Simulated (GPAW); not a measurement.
The system is ZrTiN2.

```xyz
4
Lattice="3.1587 0.0000 0.0000 0.0000 3.1587 0.0000 0.0000 0.0000 4.4597" Properties=species:S:1:pos:R:3 pbc="T T T"
Zr    0.0000    0.0000    0.0000
Ti    1.5794    1.5794    2.2298
N     1.5794    1.5794    0.0000
N     0.0000    0.0000    2.2298
```

The cell comes from a database or a generator and needn't be the stable form of this composition.

Base run:

```yaml
Program: GPAW 26.7.0
Functional: PBEsol
Potentials_or_basis: PAW data sets generated in the run's folder for this functional
Cutoff: 800 eV
Basis: pw
k_mesh: 7 × 7 × 5
Occupations: fermi-dirac, width 0.05 eV
Spin: no spin polarisation
Hubbard_terms: Ti d U = 1 eV
```

Its results: pressure -10.7 GPa.

**Question.** The run is repeated on the same cell with these changes: hubbard terms from Ti d U = 1 eV to Ti d U = 8 eV. What comes out?

**Answer.** Pressure -5.8 GPa.

Caveats: U without spin polarisation on a metal has little footing.

Time and hardware: of two timed runs behind this (PBEsol+U band structure; inputs of 4 atoms), the shorter took 1.9 min of wall time and the longer 2.6 min, on one thread of Arm Neoverse V2. The hosts were shared, so the times are rough.
